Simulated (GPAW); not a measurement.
# CuTe (Pmmn) in GPAW: single point with PBE+U

Aim: the single point of CuTe with PBE+U.

Everything below comes from runs of GPAW 26.7.0. Logs are shortened: lines on timing, memory, paths and dates and some standing lists are left out, and cuts for length are marked. The log counts tension as positive stress, the text compression.

## (1) Starting point

Symmetry: Pmmn, No. 59, orthorhombic system. The conventional cell has a = 3.100 Å, b = 4.020 Å, c = 6.860 Å, α = 90.00°, β = 90.00°, γ = 90.00°. Cu (site symmetry mm2) is surrounded by 4 Te at 2.54 to 2.73 Å and 4 Cu at 2.63 Å. Around Te (site symmetry mm2) lie 4 Cu at 2.54 to 2.73 Å.

## (2) Single point, PBE+U, collinear spin, ferromagnetic start

run.py reads:

```python
from ase.dft.bandgap import bandgap
from ase.io import read, write
from ase.units import GPa
from gpaw import GPAW, PW

atoms = read('CuTe.xyz')
atoms.set_initial_magnetic_moments([0.6, 0.6, 0.0, 0.0])

calc = GPAW(mode=PW(600),
            xc='PBE',
            kpts={'size': (6, 5, 3), 'gamma': True},
            occupations={'name': 'methfessel-paxton', 'order': 0, 'width': 0.05},
            setups={'Cu': ':d,6.0'},
            nbands=33,
            convergence={'density': 1e-05, 'energy': 1e-05},
            maxiter=150,
            txt='gpaw.txt')
atoms.calc = calc
energy = atoms.get_potential_energy()
forces = atoms.get_forces()
stress = atoms.get_stress()
calc.write('gs.gpw')
write('result.traj', atoms)
print(f'Energy: {energy:.6f} eV')
print('Forces (eV/A):')
print(forces.round(4))
print('Stress (GPa):', (stress / GPa).round(3))
print('Moments:', calc.get_magnetic_moments().round(3))
print('Fermi level:', round(calc.get_fermi_level(), 4), 'eV')
print(f'Gap: {bandgap(calc)[0]:.4f} eV, direct: {bandgap(calc, direct=True)[0]:.4f} eV')
```

CuTe.xyz reads:

```xyz
4
Lattice="3.0999997600 0.0000000000 0.0000000000 0.0000000000 4.0199996900 0.0000000000 0.0000000000 0.0000000000 6.8599994700" Properties=species:S:1:pos:R:3 pbc="T T T"
Cu     0.0000000000      2.0099998450      3.0801397620
Cu     1.5499998800      0.0000000000      3.7798597080
Te     0.0000000000      0.0000000000      1.5297798818
Te     1.5499998800      2.0099998450      5.3302195882
```

Potentials or basis: GPAW PAW data sets (gpaw-data 1.2.1), pw.

Started as:

```
$ OMP_NUM_THREADS=1 python run.py
```

gpaw.txt:

```text
__  _  _
 | _ |_)|_||  |
 |__||  | ||/\| - 26.7.0

Input parameters:
  mode=PW(ecut=600.0),
  convergence={'density': 1e-05, 'energy': 1e-05},
  kpts=MonkhorstPack(size=(6, 5, 3), gamma=True),
  maxiter=150,
  nbands=33,
  occupations=Occupations(name='methfessel-paxton', order=0, width=0.05),
  setups={'Cu': ':d,6.0'},
  xc=XC(name='PBE')

Diagonalizing LCAO Hamiltonian
Converting LCAO to pw mode
   .-------.
  /|       |
 * |       |
 | |  Te   |
 | |       |
 |Cu       |
 | | Cu    |
 | |       |
 Te.-------.
 |/       /
 *-------*

Atoms  # Å, Bohr magnetons
|   | symbol |        x |        y |        z |    initial magnetic moments |
|---|--------|----------|----------|----------|-----------------------------|
| 0 |     Cu | 0.000000 | 2.010000 | 3.080140 | ( 0.0000,  0.0000,  0.6000) |
| 1 |     Cu | 1.550000 | 0.000000 | 3.779860 | ( 0.0000,  0.0000,  0.6000) |
| 2 |     Te | 0.000000 | 0.000000 | 1.529780 | ( 0.0000,  0.0000,  0.0000) |
| 3 |     Te | 1.550000 | 2.010000 | 5.330220 | ( 0.0000,  0.0000,  0.0000) |

Unit cell  # Å
| periodic |        x |        y |        z |  lengths |    angles |
|----------|----------|----------|----------|----------|-----------|
|      yes | 3.100000 | 0.000000 | 0.000000 | 3.100000 | 90.000000 |
|      yes | 0.000000 | 4.020000 | 0.000000 | 4.020000 | 90.000000 |
|      yes | 0.000000 | 0.000000 | 6.859999 | 6.859999 | 90.000000 |

Number of symmetries: 4
Symmetry operations  # r_c * U_cc + t_c -> r_c
|   | kind |            matrix            |
|---|------|------------------------------|
| 0 |  E   |  1, 0, 0,  0, 1, 0,  0, 0, 1 |
| 1 |  σ   |  1, 0, 0,  0,-1, 0,  0, 0, 1 |
| 2 |  σ   | -1, 0, 0,  0, 1, 0,  0, 0, 1 |
| 3 |  C2  | -1, 0, 0,  0,-1, 0,  0, 0, 1 |

BZ-sampling:
  Number of BZ points: 90
  Number of IBZ points: 24

  Monkhorst-Pack size: [6, 5, 3]
  Monkhorst-Pack shift: [0.08333333333333333, 0.0, 0.0]

K-points  # in reciprocal-cell coordinates
|     |                                coordinates |     weight |
|-----|--------------------------------------------|------------|
|   0 | (  0.00000000,   0.00000000,   0.00000000) | 0.01111111 |
|   1 | (  0.00000000,   0.00000000,   0.33333333) | 0.02222222 |
|   2 | (  0.00000000,   0.20000000,   0.00000000) | 0.02222222 |
|   3 | (  0.00000000,   0.20000000,   0.33333333) | 0.04444444 |
|   4 | (  0.00000000,   0.40000000,   0.00000000) | 0.02222222 |
|   5 | (  0.00000000,   0.40000000,   0.33333333) | 0.04444444 |
|   6 | (  0.16666667,   0.00000000,   0.00000000) | 0.02222222 |
|   7 | (  0.16666667,   0.00000000,   0.33333333) | 0.04444444 |
|   8 | (  0.16666667,   0.20000000,   0.00000000) | 0.04444444 |
|   9 | (  0.16666667,   0.20000000,   0.33333333) | 0.08888889 |
| ... |                                            |            |
|  23 | (  0.50000000,   0.40000000,   0.33333333) | 0.04444444 |

Plane wave coefficients: 2878
Cutoff: 600.0 eV

Spin-components: 2 (collinear spins)
Bands:           33
Projectors:      22
Spin-degeneracy: 1
Datatype:        complex128

Parallelization:
  kpt:    1
  domain: 1
  band:   1

Density:
  Valence electrons: 34.0
  Components: 2
  Grid points: [18 24 40]
  Charge: 0.0  # |e|

Potential:
  Grid points: [18 24 40]

species:
  Cu:
    name:    Copper
    Z:       29.0
    valence: 11
    core:    18
    charge:  0.0  # [|e|]
    Hubbard: {U: 6.0,  # eV
              l: 2,
              scale: True}
    compensation charges:
      type: gauss
      rc: 0.33  # [Å]
      lmax: 2
    cutoffs:
      filter: 2.06  # [Å]
      core: 2.43  # [Å]
    projectors
    | kind |    occ | energy [eV] | rcut [Å] |
    |------|--------|-------------|----------|
    |   4s |  1.000 |      -4.609 |    1.164 |
    |   4p |  0.000 |      -0.698 |    1.164 |
    |   3d | 10.000 |      -5.039 |    1.058 |
    |    s |        |      22.603 |    1.164 |
    |    p |        |      26.513 |    1.164 |
    |    d |        |      22.172 |    1.058 |

    Using partial waves for Cu as LCAO basis

  Te:
    name:    Tellurium
    Z:       52.0
    valence: 6
    core:    46
    charge:  0.0  # [|e|]
    compensation charges:
      type: gauss
      rc: 0.36  # [Å]
      lmax: 2
    cutoffs:
      filter: 2.09  # [Å]
      core: 3.17  # [Å]
    projectors
    | kind |    occ | energy [eV] | rcut [Å] |
    |------|--------|-------------|----------|
    |   5s |  2.000 |     -15.089 |    1.180 |
    |   5p |  4.000 |      -5.955 |    1.196 |
    |    s |        |      12.123 |    1.180 |
    |    p |        |      21.256 |    1.196 |
    |    d |        |       0.000 |    1.238 |

    Using partial waves for Te as LCAO basis

Reference energy: -459624.270550  # eV

eigensolver:
  PPCG
  Converge bands: occupied
  niter=2

density mixing:
  MSR1-Mixer
  Pratt-step length: 0.05
  Maximum mixing coefficient: 0.75
  Old densities: 10
  SVD Regularization: 0.005
  Good broyden scale: 1.0
  Trust region scale: 1.0
  Backstep threshold: 4.0
  History deletion threshold: 6.0
  Fourier metric: weight=20.0, sigma=0.015

occupation numbers:
  Methfessel-Paxton:
    width: 0.0500  # eV
    order: 0

poisson solver:
  ecut: 4800.0  # eV

xc functional:
  name: PBE with 2 nearest neighbor stencil

convergence criteria:
- Maximum integral of absolute [dens]ity change: 1e-05 electrons / valence electron
- Maximum [total energy] change in last 3 cyles: 1e-05 eV / valence electron
- Maximum integral of absolute [eigenst]ate change: 4e-08 eV^2 / valence electron
maximum number of iterations: 150

SCF iterations
|iter     | |      energy | eigst |  dens |  magmom |
|---------|-|-------------|-------|-------|---------|
|iter:   1| |  -13.020736 | -0.11 |       |  +1.1849|
|iter:   2| |  -13.022582 | -2.09 | -1.14 |  +1.1295|
|iter:   3| |  -13.009932 | -2.31 | -1.17 |  +0.3993|
|iter:   4| |  -13.029579 | -2.82 | -1.69 |  +0.1962|
|iter:   5| |  -13.018755 | -3.28 | -1.87 |  +0.1401|
|iter:   6| |  -13.021121 | -4.07 | -2.13 |  +0.0460|
|iter:   7| |  -13.022072 | -4.58 | -2.51 |  +0.0106|
|iter:   8| |  -13.022002 | -5.19 | -2.76 |  +0.0048|
|iter:   9| |  -13.022061c| -5.60 | -3.08 |  +0.0015|
|iter:  10| |  -13.022049c| -6.17 | -3.40 |  +0.0003|
|iter:  11| |  -13.022050c| -7.33 | -3.87 |  +0.0007|
|iter:  12| |  -13.022050c| -7.94c| -4.41 |  +0.0005|
|iter:  13| |  -13.022050c| -8.24c| -4.83 |  +0.0003|
|iter:  14| |  -13.022050c| -8.64c| -5.24c|  +0.0001|

Converged in 14 steps
Energy contributions relative to reference atoms: (reference = -459624.270550)

Energy contributions:
  Kinetic:          54.901733
  Coulomb:         -49.659329
  Zero:              0.083699
  External:          0.000000
  Xc:              -18.346961
  Entropy:          -0.002383
  Spinorbit:         0.000000
  ----------------------------
  Free energy:     -13.023241
  Extrapolated:    -13.022050

dipole moment: (-19.757047, -25.620428, -0.000196)  # |e|*Ang

Total magnetic moment: (0.000000, 0.000000, 0.000057)

Local magnetic moments
|        x |        y |        z |
|----------|----------|----------|
| 0.000000 | 0.000000 | 0.000004 |  # Cu   0
| 0.000000 | 0.000000 | 0.000004 |  # Cu   1
| 0.000000 | 0.000000 | 0.000013 |  # Te   2
| 0.000000 | 0.000000 | 0.000012 |  # Te   3

Fermi level: 6.832
Eigenvalues  # (at kpt = [0.000, 0.000, 0.000])
| band index |      eig [eV] | occ [0-1] |      eig [eV] | occ [0-1] |
|------------|---------------|-----------|---------------|-----------|
|          0 |        -6.421 |     1.000 |        -6.421 |     1.000 |
|        ... |               |           |               |           |
|          7 |         2.713 |     1.000 |         2.713 |     1.000 |
|          8 |         2.757 |     1.000 |         2.757 |     1.000 |
|          9 |         2.762 |     1.000 |         2.762 |     1.000 |
|         10 |         3.050 |     1.000 |         3.050 |     1.000 |
|         11 |         3.191 |     1.000 |         3.191 |     1.000 |
|         12 |         3.785 |     1.000 |         3.785 |     1.000 |
[... 8 lines left out ...]
|         21 |        12.133 |     0.000 |        12.133 |     0.000 |
|         22 |        14.409 |     0.000 |        14.409 |     0.000 |
|        ... |               |           |               |           |
|         32 |        22.572 |     0.000 |        22.575 |     0.000 |

No gap
No difference between direct/indirect transitions

Forces  # eV/Ang
|       x |       y |        z |
|---------|---------|----------|
| 0.00000 | 0.00000 |  0.18059 |  # Cu   0
| 0.00000 | 0.00000 | -0.18059 |  # Cu   1
| 0.00000 | 0.00000 | -0.62694 |  # Te   2
| 0.00000 | 0.00000 |  0.62691 |  # Te   3

Stress tensor  # eV/Ang^3
|         x |         y |         z |
|-----------|-----------|-----------|
| -0.028285 |  0.000000 |  0.000000 |
|  0.000000 | -0.043480 |  0.000000 |
|  0.000000 |  0.000000 | -0.040209 |

# Writing to gs.gpw (mode='')
```

stdout:

```text
Energy: -13.022050 eV
Forces (eV/A):
[[ 0.      0.      0.1806]
 [ 0.      0.     -0.1806]
 [ 0.      0.     -0.6269]
 [ 0.      0.      0.6269]]
Stress (GPa): [-4.532 -6.966 -6.442  0.     0.     0.   ]
Moments: [0. 0. 0. 0.]
Fermi level: 6.8318 eV
Gap: 0.0000 eV, direct: 0.0000 eV
```

It took 1.7 min on 1 thread of Arm Neoverse V1, shared host; peak memory 0.26 GiB.

Results:

- Free energy: -13.0232 eV
- Pressure: 6.0 GPa
- Largest force: 0.627 eV/Å
- Band gap on the k mesh: none (metal or under the smearing width)
- Net moment: 0.00 μB per cell

Forces on the atoms (eV/Å):
```
Cu   0.000  0.000  0.181
Cu   0.000  0.000 -0.181
Te   0.000  0.000 -0.627
Te   0.000  0.000  0.627
```

Caveat: with these Cu and Au data sets, volumes or pressures lay over 1.5 % or 2 GPa off other programs in two to four cells of ten; this functional lacks dispersion, which binds the layers, so the pressure and a relaxed spacing across them are unreliable; the U is typed as a test and isn't derived for this compound.
